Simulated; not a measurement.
# CrSiTe3 (R-3): a series of runs

One crystal, CrSiTe3, is run at these levels: LDA, PBEsol, r2SCAN; tasks: band structure.

All numbers are computed with an electronic-structure code; they aren't measurements. Logs are shortened: lines on timing, memory, paths and dates and some standing lists are left out, and cuts for length are marked.

**1. The structure**

The structure is trigonal, space group R-3 (No. 148). The conventional cell has a = 6.831 Å, b = 6.831 Å, c = 21.773 Å, α = 90.00°, β = 90.00°, γ = 120.00°. Te (site symmetry 1) is surrounded by 1 Si at 2.53 Å and 2 Cr at 2.79 to 2.80 Å. Cr (site symmetry 3) is surrounded by 6 Te at 2.79 to 2.80 Å. Around Si (site symmetry 3) lie 1 Si at 2.27 Å and 3 Te at 2.53 Å.

The cell is a database's computed one.

**2. Band structure, LDA, collinear spin, ferromagnetic start**

input.yaml

```yaml
crystal:
  lattice:
    - [3.4152614328, 1.9718021076, 7.2576780084]
    - [-3.4152614328, 1.9718021076, 7.2576780084]
    - [0.0, -3.9436042152, 7.2576780084]
  atoms:
    - { symbol: Te, position: [0.43974779, 0.07765044, 0.72118351] }
    - { symbol: Te, position: [0.07765044, 0.72118351, 0.43974779] }
    - { symbol: Te, position: [0.72118351, 0.43974779, 0.07765044] }
    - { symbol: Te, position: [0.27881649, 0.56025221, 0.92234956] }
    - { symbol: Te, position: [0.92234956, 0.27881649, 0.56025221] }
    - { symbol: Te, position: [0.56025221, 0.92234956, 0.27881649] }
    - { symbol: Cr, position: [0.6661873, 0.6661873, 0.6661873], spin: 3.0 }
    - { symbol: Cr, position: [0.3338127, 0.3338127, 0.3338127], spin: 3.0 }
    - { symbol: Si, position: [0.05220242, 0.05220242, 0.05220242] }
    - { symbol: Si, position: [0.94779758, 0.94779758, 0.94779758] }
kpoints:
  mp_grid: { grid: [5, 5, 5] }
  band_path:
    path:
      - [0.0, 0.0, 0.0]
      - [0.5, 0.0, 0.0]
      - [0.5, 0.2158751524, -0.2158751524]
    npoints: 12
scf:
  occupations: { method: fermi_dirac, width: 0.05 }
hamiltonian:
  xc: lda
  pseudopotentials: { kind: all_electron, lapw: { basis_error: 0.002 } }
magnetization:
  spin_polarized: true
output:
  forces: true
  stress: true
  eigenvalues: true
```

Potentials or basis: all-electron LAPW, scalar-relativistic.

Started as:

```console
> dft run input.yaml --threads 8 --pin off --max-ram 28672MiB --backend cpu --events-out ev --progress --plain --runs-dir out
```

The program printed:

```text
Warning: RAYON_NUM_THREADS=8 ignored (pool sized by the plan → 8); use --threads N
LAPW: plane waves up to 7.742 Å⁻¹, error target 2.0e-3 eV per atom; small_component_spin mean_spin; Si in spheres of 1.122 Å, 12 of its electrons in bands, Dirac shells []; Cr in spheres of 1.391 Å, 14 of its electrons in bands, Dirac shells []; Te in spheres of 1.403 Å, 24 of its electrons in bands, Dirac shells [] (how accurate: hamiltonian.pseudopotentials.lapw.basis_error, Limitations)
Engine: dft, x86_64-unknown-linux-gnu
[... 83 lines left out ...]
  k-point 1 ↑: bands = ["-149.4498", "-149.4498", "-149.4498", "-149.4498", "-149.4498", "-149.4498", "-124.4204", "-124.4172", "-99.7353", "-99.7353", "-99.7353", "-99.7353", "-99.7353", "-99.7353", "-99.6431", "-99.6431", "-99.6431", "-99.6431", "-99.6431", "-99.6431", "-99.6226", "-99.6225", "-99.6225", "-99.6225", "-99.6225", "-99.6225", "-81.2811", "-81.2811", "-81.2792", "-81.2792", "-81.2529", "-81.2303", "-62.8729", "-62.8728", "-34.5727", "-34.5726", "-34.5576", "-34.5574", "-34.5553", "-34.5551", "-27.3315", "-27.3314", "-27.3308", "-27.3307", "-27.3296", "-27.3290", "-27.2968", "-27.2967", "-27.2965", "-27.2965", "-27.2958", "-27.2952", "-27.2788", "-27.2784", "-27.2784", "-27.2780", "-27.2779", "-27.2773", "-27.2007", "-27.1988", "-27.1988", "-27.1985", "-27.1982", "-27.1979", "-27.1946", "-27.1930", "-27.1916", "-27.1913", "-27.1904", "-27.1902", "-3.4287", "-2.4208", "-1.8131", "-1.6360", "-1.5863", "-1.5532", "0.9244", "2.8738", "4.3127", "4.4827", "4.4901", "4.9325", "5.3788", "5.6969", "6.1515", "6.4331", "6.6696", "6.7915", "7.0924", "7.1777", "7.3568", "7.4672", "7.8013", "7.8810", "8.0730", "8.0974", "8.2165", "8.3077", "8.4437", "8.6615", "8.8168", "10.0259", "10.0762", "10.2206", "10.5086", "11.7336", "11.8336", "12.2001", "12.2836", "12.6554", "13.2950", "13.4782", "13.6983", "13.8807", "14.3138", "14.3911", "15.1488", "15.2029", "15.6369", "15.6802", "16.1491", "16.2792"]
  k-point 2 ↑: bands = ["-149.4498", "-149.4498", "-149.4498", "-149.4498", "-149.4498", "-149.4498", "-124.4204", "-124.4172", "-99.7353", "-99.7353", "-99.7353", "-99.7353", "-99.7353", "-99.7353", "-99.6431", "-99.6431", "-99.6431", "-99.6431", "-99.6431", "-99.6431", "-99.6226", "-99.6225", "-99.6225", "-99.6225", "-99.6225", "-99.6225", "-81.2811", "-81.2811", "-81.2792", "-81.2792", "-81.2529", "-81.2303", "-62.8729", "-62.8728", "-34.5727", "-34.5726", "-34.5576", "-34.5570", "-34.5557", "-34.5551", "-27.3321", "-27.3320", "-27.3304", "-27.3303", "-27.3294", "-27.3290", "-27.2968", "-27.2966", "-27.2965", "-27.2963", "-27.2957", "-27.2955", "-27.2788", "-27.2785", "-27.2784", "-27.2779", "-27.2778", "-27.2773", "-27.2002", "-27.1990", "-27.1988", "-27.1986", "-27.1985", "-27.1979", "-27.1938", "-27.1924", "-27.1922", "-27.1914", "-27.1910", "-27.1903", "-3.0983", "-2.3352", "-2.2157", "-1.7713", "-1.7180", "-1.6847", "1.1685", "2.8414", "4.4225", "4.6395", "4.9934", "5.4106", "5.8968", "6.0290", "6.2176", "6.3220", "6.4192", "6.4963", "6.9376", "7.0305", "7.0772", "7.4960", "7.5845", "7.6817", "7.8751", "8.0130", "8.1625", "8.2988", "8.4104", "8.4681", "8.7476", "9.7386", "10.1478", "10.3162", "10.3249", "11.5073", "11.6383", "11.9205", "12.4839", "12.7432", "12.8393", "13.3794", "13.5589", "14.0446", "14.3641", "14.8749", "15.0266", "15.4608", "15.4939", "15.7464", "15.9653", "16.3119"]
  k-point 22 ↓: bands = ["-149.4587", "-149.4587", "-149.4587", "-149.4587", "-149.4587", "-149.4587", "-124.4118", "-124.4086", "-99.7420", "-99.7420", "-99.7420", "-99.7420", "-99.7420", "-99.7420", "-99.6559", "-99.6559", "-99.6558", "-99.6558", "-99.6558", "-99.6558", "-99.6337", "-99.6337", "-99.6337", "-99.6337", "-99.6337", "-99.6337", "-81.2699", "-81.2699", "-81.2680", "-81.2680", "-81.2429", "-81.2203", "-59.8913", "-59.8911", "-31.7042", "-31.7040", "-31.6285", "-31.6283", "-31.6259", "-31.6256", "-27.3450", "-27.3448", "-27.3442", "-27.3441", "-27.3430", "-27.3423", "-27.3140", "-27.3138", "-27.3135", "-27.3134", "-27.3129", "-27.3120", "-27.2946", "-27.2938", "-27.2938", "-27.2936", "-27.2935", "-27.2925", "-27.2215", "-27.2194", "-27.2193", "-27.2184", "-27.2183", "-27.2180", "-27.2169", "-27.2158", "-27.2142", "-27.2139", "-27.2129", "-27.2127", "-3.3226", "-2.6162", "-1.8492", "-1.6944", "-1.5934", "-1.5711", "1.0092", "2.9520", "4.6003", "4.6623", "5.0175", "5.1558", "5.5514", "5.9061", "6.4809", "6.6419", "6.7852", "7.1142", "7.2576", "7.5715", "7.6917", "7.8312", "7.8950", "8.1312", "8.6077", "10.3675", "10.5160", "10.5302", "10.7685", "10.8035", "10.8930", "10.9846", "11.3211", "11.3944", "11.4861", "12.0742", "12.1146", "12.5773", "12.7148", "13.0366", "13.6981", "13.7746", "14.0525", "14.6052", "14.7894", "15.4897", "15.6161", "15.7859", "15.9481", "16.1067", "16.3103", "16.4685"]
```

It took 47 s on 8 threads of Intel Xeon 6975P-C (Granite Rapids), shared host; peak memory 2.4 GiB.

What came out:

| Item | Value |
| --- | --- |
| Free energy | -1181203.7154 eV |
| Pressure | -3.6 GPa |
| Largest force | 0.462 eV/Å |
| Band gap on the k mesh | 0.48 eV, indirect (least direct gap 0.74 eV) |
| Band gap along the path | 0.51 eV, indirect (least direct gap 0.87 eV) |
| Net moment | 6.00 μB per cell |
| Absolute moment | 7.50 μB per cell |
| Site moments | Te -0.09; Cr +3.14; Si +0.03 μB |

Forces in eV/Å, atoms in the order of the input:
```
Te   0.097  0.193 -0.408
Te   0.119 -0.180 -0.408
Te  -0.216 -0.013 -0.408
Te   0.216  0.013  0.408
Te  -0.119  0.180  0.408
Te  -0.097 -0.193  0.408
Cr   0.000  0.000 -0.005
Cr   0.000  0.000  0.005
Si   0.000  0.000  0.005
Si   0.000  0.000 -0.005
```

Levels at the corners of the path, in eV from the valence-band top:
Spin up:
| point | band 98 | band 99 | band 100 | band 101 | band 102 | band 103 | band 104 | band 105 |
| --- | --- | --- | --- | --- | --- | --- | --- | --- |
| Γ | -0.77 | -0.42 | 0.00 | 0.00 | 1.04 | 1.04 | 1.67 | 1.67 |
| L | -0.67 | -0.63 | -0.51 | -0.25 | 0.70 | 1.21 | 1.25 | 1.41 |
| B1 | -0.78 | -0.65 | -0.48 | -0.36 | 0.78 | 1.03 | 1.38 | 1.61 |
Spin down:
```tsv
point	band 93	band 94	band 95	band 96	band 97	band 98
Γ	-0.42	-0.02	-0.02	1.31	1.46	1.46
L	-1.12	-1.03	-0.55	0.62	1.40	1.51
B1	-0.88	-0.83	-0.71	0.58	1.14	1.19
```

Caveat: spin-orbit coupling is left out, which moves the levels of the heavy elements; only a ferromagnetic start was run, and an antiferromagnetic order may lie lower in energy.

**3. Band structure, PBEsol, collinear spin, ferromagnetic start**

Edit input.yaml of step 2 so:

```diff
@@ -27,3 +27,3 @@
 hamiltonian:
-  xc: lda
+  xc: pbesol
   pseudopotentials: { kind: all_electron, lapw: { basis_error: 0.002 } }
```

Potentials or basis: all-electron LAPW, scalar-relativistic.

Started as:

```console
> dft run input.yaml --threads 8 --pin off --max-ram 28672MiB --backend cpu --events-out ev --progress --plain --runs-dir out
```

Wall time 43 s (8 threads of Intel Xeon 6975P-C (Granite Rapids), shared host); peak memory 2.5 GiB.

Results (log left out):

```
Free energy             : -1181727.2508 eV
Pressure                : -2.0 GPa
Largest force           : 0.336 eV/Å
Band gap on the k mesh  : 0.51 eV, indirect (least direct gap 0.84 eV)
Band gap along the path : 0.59 eV, indirect (least direct gap 1.01 eV)
Net moment              : 6.00 μB per cell
Absolute moment         : 7.68 μB per cell
Site moments            : Te -0.10; Cr +3.17; Si +0.03 μB
```

Forces on the atoms (eV/Å):
```
Te   0.102  0.200 -0.251
Te   0.122 -0.188 -0.251
Te  -0.224 -0.011 -0.251
Te   0.224  0.011  0.251
Te  -0.122  0.188  0.251
Te  -0.102 -0.200  0.251
Cr   0.000  0.000 -0.006
Cr   0.000  0.000  0.006
Si   0.000  0.000  0.026
Si   0.000  0.000 -0.026
```

Levels at the corners of the path, in eV from the valence-band top:
Spin up:
```
point  band 97  band 98  band 99  band 100  band 101  band 102  band 103  band 104  band 105  band 106
    Γ    -0.97    -0.86    -0.42      0.00      0.00      1.06      1.06      1.69      1.69      2.38
    L    -0.98    -0.78    -0.73     -0.61     -0.30      0.71      1.23      1.28      1.43      2.31
   B1    -0.95    -0.86    -0.75     -0.56     -0.41      0.80      1.05      1.40      1.64      1.93
```
Spin down:
| point | band 93 | band 94 | band 95 | band 96 | band 97 | band 98 |
| --- | --- | --- | --- | --- | --- | --- |
| Γ | -0.46 | -0.05 | -0.05 | 1.48 | 1.64 | 1.64 |
| L | -1.13 | -1.06 | -0.58 | 0.72 | 1.57 | 1.70 |
| B1 | -0.91 | -0.85 | -0.75 | 0.66 | 1.29 | 1.34 |

Caveat: spin-orbit coupling is left out, which moves the levels of the heavy elements; only a ferromagnetic start was run, and an antiferromagnetic order may lie lower in energy.

**4. Band structure, r2SCAN, collinear spin, ferromagnetic start**

Edit input.yaml of step 3 so:

```diff
@@ -27,3 +27,3 @@
 hamiltonian:
-  xc: pbesol
+  xc: r2scan
   pseudopotentials: { kind: all_electron, lapw: { basis_error: 0.002 } }
```

Started as:

```console
> dft run input.yaml --threads 8 --pin off --max-ram 28672MiB --backend cpu --events-out ev --progress --plain --runs-dir out
```

It took 51 s on 8 threads of Intel Xeon 6975P-C (Granite Rapids), shared host; peak memory 3 GiB.

The run converged. Its results:

| Item | Value |
| --- | --- |
| Free energy | -1182454.9638 eV |
| Pressure | 0.0 GPa |
| Largest force | 0.029 eV/Å |
| Band gap on the k mesh | 0.70 eV, indirect (least direct gap 1.02 eV) |
| Band gap along the path | 0.90 eV, indirect (least direct gap 1.23 eV) |
| Net moment | 6.00 μB per cell |
| Absolute moment | 8.21 μB per cell |
| Site moments | Te -0.13; Cr +3.32; Si +0.03 μB |

Forces on the atoms (eV/Å):
```
Te  -0.014  0.000 -0.026
Te   0.007  0.012 -0.026
Te   0.007 -0.012 -0.026
Te  -0.007  0.012  0.026
Te  -0.007 -0.012  0.026
Te   0.014  0.000  0.026
Cr   0.000  0.000 -0.003
Cr   0.000  0.000  0.003
Si   0.000  0.000  0.012
Si   0.000  0.000 -0.012
```

Stress tensor (GPa, compression positive):
```
 0.05  0.00  0.00
 0.00  0.05  0.00
 0.00  0.00 -0.07
```

Levels at the corners of the path, in eV from the valence-band top:
Spin up:
| point | band 97 | band 98 | band 99 | band 100 | band 101 | band 102 | band 103 | band 104 | band 105 | band 106 |
| --- | --- | --- | --- | --- | --- | --- | --- | --- | --- | --- |
| Γ | -1.30 | -1.19 | -0.43 | 0.00 | 0.00 | 1.23 | 1.23 | 1.84 | 1.84 | 2.82 |
| L | -1.18 | -1.18 | -1.05 | -0.97 | -0.42 | 0.90 | 1.39 | 1.45 | 1.59 | 2.66 |
| B1 | -1.31 | -1.20 | -0.92 | -0.77 | -0.54 | 0.97 | 1.22 | 1.55 | 1.80 | 2.27 |
Spin down:
```csv
point,band 93,band 94,band 95,band 96,band 97,band 98
Γ,-0.56,-0.12,-0.12,2.18,2.35,2.35
L,-1.16,-1.13,-0.65,1.23,2.19,2.37
B1,-0.98,-0.87,-0.81,1.11,1.93,2.01
```

Caveat: spin-orbit coupling is left out, which moves the levels of the heavy elements; only a ferromagnetic start was run, and an antiferromagnetic order may lie lower in energy.

**5. Summary**

```csv
level,gap on the mesh (eV),pressure (GPa),moment (μB),largest force (eV/Å)
LDA,0.48,-3.6,6.00,0.46
PBEsol,0.51,-2.0,6.00,0.34
r2SCAN,0.70,0.0,6.00,0.03
```

Alike in all rows: task band structure; potentials or basis all-electron LAPW, scalar-relativistic; spin collinear, ferromagnetic start; cell as given; k mesh 5 × 5 × 5; cutoff (eV) 228; smearing fermi-dirac 0.05 eV; basis error allowed 0.002 eV/atom.

On the cell as given the gap runs from 0.48 eV (LDA) to 0.70 eV (r2SCAN). The pressure there spans -3.6 GPa (LDA) to 0.0 GPa (r2SCAN); a positive pressure means that this level wants a larger cell, a negative one a smaller.

Caveats: spin-orbit coupling is left out, which moves the levels of the heavy elements; only a ferromagnetic start was run, and an antiferromagnetic order may lie lower in energy.

Compare energies only between runs with the same functional and basis.
